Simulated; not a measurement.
The system is BaCo2As2.

```
CELL_PARAMETERS angstrom
-2.00097 2.00097 6.19561
2.00097 -2.00097 6.19561
2.00097 2.00097 -6.19561
ATOMIC_POSITIONS crystal
Ba 0.00000 0.00000 0.00000
As 0.34292 0.34292 0.00000
As 0.65708 0.65708 0.00000
Co 0.25000 0.75000 0.50000
Co 0.75000 0.25000 0.50000
```

The cell is a database's computed one.

| Quantity | Value |
| --- | --- |
| Program | unnamed code |
| Task | relaxation of cell and atoms |
| Functional | PBE |
| Potentials or basis | built-in PAW |
| Cutoff | 420 eV (not typed: the program's choice for these potentials) |
| k mesh | 7 × 7 × 7 |
| Occupations | fermi-dirac, width 0.05 eV |
| Spin | collinear spin, ferromagnetic start |
| Starting moments | [0.0, 0.0, 0.0, 2.0, 2.0] μB |

At the start: volume 19.85 Å³/atom.

Problem. Where does the relaxation end?

Solution. It ends after 6 steps and the volume is 19.81 Å³/atom (-0.2 %); space group I4/mmm (No. 139, to 0.05 Å); moment 0.90 μB per cell.

Step by step:
| step | energy change (eV) | largest force (eV/Å) | volume (Å³) |
| --- | --- | --- | --- |
| 1 | 0.0000 | 0.5745 | 99.23 |
| 2 | -0.0267 | 0.1270 | 98.25 |
| 3 | -0.0320 | 0.0119 | 98.94 |
| 4 | -0.0326 | 0.0118 | 99.11 |
| 5 | -0.0327 | 0.0028 | 99.04 |
| 6 | -0.0328 | 0.0027 | 99.04 |

Final structure:
```
CELL_PARAMETERS angstrom
-1.98210 1.98210 6.30217
1.98210 -1.98210 6.30217
1.98210 1.98210 -6.30217
ATOMIC_POSITIONS crystal
Ba 0.00000 0.00000 0.00000
As 0.34698 0.34698 0.00000
As 0.65302 0.65302 0.00000
Co 0.25000 0.75000 0.50000
Co 0.75000 0.25000 0.50000
```

Caveat: the plane-wave basis is chosen anew once the cell has moved, so the energies of steps on either side of that aren't comparable.

The PBE cell relaxation behind this (5 atoms in its input) took 86 s of wall time on 2 threads of Arm Neoverse V2, with a peak memory of 0.61 GiB. The command was `dft run input.yaml --threads 2 --pin off --max-ram 5632MiB --backend cpu --events-out ev --progress --plain --runs-dir out`. The host was shared with other jobs. The program was a development build.
